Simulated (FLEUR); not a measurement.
Runs of FLEUR MaX-R8.1 (later development tree) on PbO (Litharge). Symmetry: P4/nmm, No. 129, tetragonal system. The conventional cell has a = 3.990 Å, b = 3.990 Å, c = 5.010 Å, α = 90.00°, β = 90.00°, γ = 90.00°. Pb (site symmetry 4mm) is surrounded by 4 O at 2.33 Å. Around O (site symmetry -4m2) lie 4 Pb at 2.33 Å. 

```csv
task,level,spin,k mesh,gmax,muffin-tin radii,max iterations,mixing factor,mixer,kmax,gap on the mesh (eV),V0 of scaled cells (Å³/atom),B0 (GPa)
single point,PBE,off,7 × 7 × 6,13.9 1/bohr,"Pb 2.4, O 1.56 bohr",60,0.05,Anderson,4.49 1/bohr,1.41,-,-
equation of state,LDA,off,7 × 7 × 6,14.3 1/bohr,"Pb 2.4, O 1.56 bohr",-,-,-,4.62 1/bohr,-,19.10,92
band structure,LDA,off,7 × 7 × 6,13.9 1/bohr,"Pb 2.47, O 1.61 bohr",60,0.05,Anderson,4.47 1/bohr,1.39,-,-
equation of state,PBE,off,7 × 7 × 6,13.9 1/bohr,"Pb 2.4, O 1.56 bohr",-,-,-,4.49 1/bohr,-,20.70,(a)
band structure,r2SCAN,off,7 × 7 × 6,13.9 1/bohr,"Pb 2.47, O 1.61 bohr",80,0.05,Anderson,4.47 1/bohr,(b),-,-
```

Alike in all rows: potentials or basis all-electron, FLAPW; cell as given; smearing fermi-dirac 0.05 eV.

Q: Estimate the missing entries.

A: (a) 73; (b) 1.72.

Caveats: spin-orbit coupling is left out, which as a rule narrows the gap of such compounds by several tenths of an eV (some runs); the cell was scaled at fixed shape and fractional positions, which overstates the stiffness of a crystal with free parameters, most of all of layers and chains (some runs); the mesh misses the band edges, which the band path finds closer together (some runs); an odd mesh through Γ misses points on the zone boundary, where band edges often lie (some runs); the meta-GGA is that of a development version, with a GGA for the radial functions and cores and without core tails (some runs).

A k mesh can miss the band edges, and the runs leave out spin-orbit coupling on Pb.

Not every run made on this cell is shown here.

Wall-clock times with 4 atoms in the input, where recorded: r2SCAN band structure, 57 s on 4 MPI ranks of Intel Xeon 6975P-C (Granite Rapids); LDA band structure, 3.4 min on one thread of Arm Neoverse V2; PBE single point, 4.4 min on one thread of Arm Neoverse V2. Launch command of the longest: `inpgen -f crystal.txt -profile fastHighL; fleur_MPI`. This isn't a like-for-like benchmark. The hosts were shared, so the times are rough.
